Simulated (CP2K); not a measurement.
**CHF3 (trifluoromethane) at PBE/DZVP-MOLOPT-SR-GTH (core potential)**

Aim: the energy change on altering one bond length of CHF3 (trifluoromethane) at PBE/DZVP-MOLOPT-SR-GTH (core potential), from 2 runs. 

The results are computed with CP2K 2026.2.

1 further run of the same task is left out (it didn't finish).

**What was measured.**

NIST CCCBDB quotes, for the gas: dipole moment 1.65 D.

How close the calculation comes is told below.

### Step 1. The system as given

CHF3 has 5 atoms, charge 0, and is taken as a singlet. SMILES: `FC(F)F`. The shape is that of a PBE0-D4/def2-TZVP optimisation.

Bond lengths: F1–C2 1.331 Å, C2–F3 1.331 Å, C2–F4 1.331 Å, C2–H5 1.093 Å. Angles: F1–C2–F3 108.5°, F1–C2–F4 108.5°, F3–C2–F4 108.5°, F1–C2–H5 110.4°, F3–C2–H5 110.4°, F4–C2–H5 110.4°.

### Step 2. A single-point energy at PBE/DZVP-MOLOPT-SR-GTH (core potential)

Input file qs.inp:

```
&GLOBAL
   PROJECT qs
   RUN_TYPE ENERGY
   PRINT_LEVEL MEDIUM
&END GLOBAL
&FORCE_EVAL
   METHOD QS
   &DFT
      BASIS_SET_FILE_NAME BASIS_MOLOPT
      POTENTIAL_FILE_NAME GTH_POTENTIALS
      CHARGE 0
      MULTIPLICITY 1
      &QS
         METHOD GPW
         EPS_DEFAULT 1.0E-10
      &END QS
      &MGRID
         CUTOFF 400
         REL_CUTOFF 50
         NGRIDS 4
      &END MGRID
      &POISSON
         PERIODIC NONE
         POISSON_SOLVER WAVELET
      &END POISSON
      &SCF
         SCF_GUESS ATOMIC
         EPS_SCF 1.0E-06
         MAX_SCF 50
         &OT ON
            MINIMIZER CG
            PRECONDITIONER FULL_ALL
         &END OT
         &OUTER_SCF
            EPS_SCF 1.0E-06
            MAX_SCF 10
         &END OUTER_SCF
      &END SCF
      &XC
         &XC_FUNCTIONAL PBE
         &END XC_FUNCTIONAL
      &END XC
      &PRINT
         &MOMENTS
            PERIODIC F
            REFERENCE COM
            MAX_MOMENT 1
         &END MOMENTS
         &MO_CUBES
            NLUMO 5
            NHOMO -1
            WRITE_CUBE F
         &END MO_CUBES
         &HIRSHFELD OFF
         &END HIRSHFELD
      &END PRINT
   &END DFT
   &SUBSYS
      &CELL
         ABC [angstrom] 12.1 12.1 12.1
         PERIODIC NONE
      &END CELL
      &COORD
         F     -0.668650    -0.329700     1.079190
         C      0.019500     0.056360     0.006820
         F      1.047350    -0.773770    -0.157470
         F     -0.772570    -0.035090    -1.059420
         H      0.374370     1.082210     0.130870
      &END COORD
      &TOPOLOGY
         &CENTER_COORDINATES
         &END CENTER_COORDINATES
      &END TOPOLOGY
      &KIND F
         BASIS_SET DZVP-MOLOPT-SR-GTH-q7
         POTENTIAL GTH-PBE-q7
      &END KIND
      &KIND C
         BASIS_SET DZVP-MOLOPT-SR-GTH-q4
         POTENTIAL GTH-PBE-q4
      &END KIND
      &KIND H
         BASIS_SET DZVP-MOLOPT-SR-GTH-q1
         POTENTIAL GTH-PBE-q1
      &END KIND
   &END SUBSYS
&END FORCE_EVAL
```

Launch:

```bash
$ OMP_NUM_THREADS=1 cp2k.psmp -i qs.inp > qs.out 2>&1
```

The log of the run:

```text
CP2K| version string:                                       CP2K version 2026.2
[...]
 GLOBAL| Method name                                                        CP2K
[...]
 GLOBAL| Run type                                                         ENERGY
[...]
 DFT| Spin restricted Kohn-Sham (RKS) calculation                            RKS
 DFT| Multiplicity                                                             1
[...]
 DFT| Charge                                                                   0
[...]
 FUNCTIONAL| PBE:
 QS| Method:                                                                 GPW
[...]
 QS| Density cutoff [a.u.]:                                                200.0
[...]
 QS| Relative density cutoff [a.u.]:                                        25.0
[...]
                             - Atoms:                                          5
[...]
                             - Spherical basis functions:                     57
[...]
 Number of electrons:                                                         26
[...]
     1 OT CG       0.15E+00    2.7     0.22700314       -76.9972590305 -7.70E+01
[...]
    22 OT CG       0.91E-01    2.1     0.00000059       -79.0202399957 -3.44E-11
  *** SCF run converged in    22 steps ***
[...]
  Overlap energy of the core charge distribution:               0.00000030378722
  Self energy of the core charge distribution:               -207.68278005272316
  Core Hamiltonian energy:                                     59.18750561109283
  Hartree energy:                                              85.58463968258664
  Exchange-correlation energy:                                -16.10960554045243
  Total energy:                                               -79.02023999570889
[...]
                     Mulliken Population Analysis
 #  Atom  Element  Kind  Atomic population                           Net charge
       1     F        1          7.121537                             -0.121537
       2     C        2          3.733497                              0.266503
       3     F        1          7.121720                             -0.121720
       4     F        1          7.121831                             -0.121831
       5     H        3          0.901415                              0.098585
 # Total charge                             26.000000                 -0.000000
[...]
  Dipole moment [Debye]
    X=  0.4610857E+00 Y=  0.1332700E+01 Z=  0.1601013E+00  Total=      1.4192681
[...]
 HOMO - LUMO gap [eV] :   11.940959
 ENERGY| Total FORCE_EVAL ( QS ) energy [hartree]            -79.020239995708891
[...]
```

It took 78 s on 1 thread of Arm Neoverse V2, shared host; peak memory 1.2 GiB.

### Step 3. The distorted shape

Input file calc.inp:

```
&FORCE_EVAL
 METHOD QS
 &DFT
  BASIS_SET_FILE_NAME BASIS_MOLOPT
  POTENTIAL_FILE_NAME GTH_POTENTIALS
  &QS
   METHOD GPW
   EPS_DEFAULT 1.0E-10
  &END
  &MGRID
   CUTOFF 400
   REL_CUTOFF 50
   NGRIDS 4
  &END
  &POISSON
   PERIODIC NONE
   POISSON_SOLVER WAVELET
  &END
  &SCF
   SCF_GUESS ATOMIC
   EPS_SCF 1.0E-06
   MAX_SCF 30
   &OT
    MINIMIZER DIIS
    PRECONDITIONER FULL_SINGLE_INVERSE
   &END
   &OUTER_SCF
    EPS_SCF 1.0E-06
    MAX_SCF 10
   &END
  &END
  &XC
   &XC_FUNCTIONAL PBE
   &END
  &END
  &PRINT
   &MOMENTS
    PERIODIC F
    REFERENCE COM
    MAX_MOMENT 1
   &END
   &MO_CUBES
    NLUMO 1
    NHOMO -1
    WRITE_CUBE F
   &END
   &HIRSHFELD OFF
   &END
  &END
 &END
 &SUBSYS
  &CELL
   ABC 13.1 13.1 13.1
   PERIODIC NONE
  &END
  &COORD
   F     -1.094483    -1.560688     0.930334
   C     -0.406333    -1.174628    -0.142036
   F      0.621517    -2.004758    -0.306326
   F     -1.198403    -1.266078    -1.208276
   H      0.374370     1.082210     0.130870
  &END
  &TOPOLOGY
   &CENTER_COORDINATES
   &END
  &END
  &KIND F
   BASIS_SET DZVP-MOLOPT-SR-GTH-q7
   POTENTIAL GTH-PBE-q7
  &END
  &KIND C
   BASIS_SET DZVP-MOLOPT-SR-GTH-q4
   POTENTIAL GTH-PBE-q4
  &END
  &KIND H
   BASIS_SET DZVP-MOLOPT-SR-GTH-q1
   POTENTIAL GTH-PBE-q1
  &END
 &END
&END

&GLOBAL
 PROJECT_NAME calc
 RUN_TYPE ENERGY
 PRINT_LEVEL MEDIUM
&END
```

Launch:

```bash
$ OMP_NUM_THREADS=1 cp2k.psmp -i calc.inp > calc.out 2>&1
```

The log of the run:

```text
CP2K| version string:                                       CP2K version 2026.2
[...]
 GLOBAL| Method name                                                        CP2K
[...]
 GLOBAL| Run type                                                         ENERGY
[...]
 DFT| Spin restricted Kohn-Sham (RKS) calculation                            RKS
 DFT| Multiplicity                                                             1
[...]
 DFT| Charge                                                                   0
[...]
 FUNCTIONAL| PBE:
 QS| Method:                                                                 GPW
[...]
 QS| Density cutoff [a.u.]:                                                200.0
[...]
 QS| Relative density cutoff [a.u.]:                                        25.0
[...]
                             - Atoms:                                          5
[...]
                             - Spherical basis functions:                     57
[...]
 Number of electrons:                                                         26
[...]
     1 OT DIIS     0.80E-01    3.2     0.20458014       -76.2599426415 -7.63E+01
[...]
     4 OT DIIS     0.80E-01    2.5     0.00000087       -78.8257677053 -2.36E-10
  *** SCF run converged in     4 steps ***
[...]
  Overlap energy of the core charge distribution:               0.00000001166977
  Self energy of the core charge distribution:               -207.68278005272316
  Core Hamiltonian energy:                                     58.91013449148122
  Hartree energy:                                              85.89588669125614
  Exchange-correlation energy:                                -15.94900884696948
  Total energy:                                               -78.82576770528550
[...]
                     Mulliken Population Analysis
 #  Atom  Element  Kind  Atomic population                           Net charge
       1     F        1          7.121688                             -0.121688
       2     C        2          3.792381                              0.207619
       3     F        1          7.121928                             -0.121928
       4     F        1          7.121608                             -0.121608
       5     H        3          0.842395                              0.157605
 # Total charge                             26.000000                 -0.000000
[...]
  Dipole moment [Debye]
    X=  0.4763198E+00 Y=  0.1377412E+01 Z=  0.1667867E+00  Total=      1.4669572
[...]
 HOMO - LUMO gap [eV] :    2.468440
 ENERGY| Total FORCE_EVAL ( QS ) energy [hartree]            -78.825767705285500
[...]
```

Wall time 89 s (1 thread of Arm Neoverse V2, shared host); peak memory 1.4 GiB.

### Step 4. Summary of results

At PBE/DZVP-MOLOPT-SR-GTH (core potential):

| quantity | value |
| --- | --- |
| first shape: total energy | -79.02024 Eh |
| first shape: dipole moment | 1.42 D |
| first shape: HOMO energy | -9.43 eV |
| first shape: LUMO energy | 2.51 eV |
| first shape: HOMO–LUMO gap | 11.94 eV |
| distorted shape: total energy | -78.82577 Eh |
| distorted shape: dipole moment | 1.47 D |
| distorted shape: HOMO energy | -6.08 eV |
| distorted shape: LUMO energy | -3.61 eV |
| distorted shape: HOMO–LUMO gap | 2.47 eV |
| energy change with the C2–H5 bond stretched from 1.093 to 2.404 Å | 5.292 eV |

One bond (distorted shape) is far stretched, which a spin-restricted single reference describes badly; a broken-symmetry solution may lie lower. With the C2–H5 bond stretched from 1.093 to 2.404 Å the energy rises by 5.29 eV (511 kJ/mol). The first shape isn't relaxed at this level, so the change isn't measured from a minimum. A restricted reference can't describe the breaking bond well at this length. Experiment gives 1.65 D for the dipole moment (NIST CCCBDB), so the computed value is 0.23 D (14 %) too low.
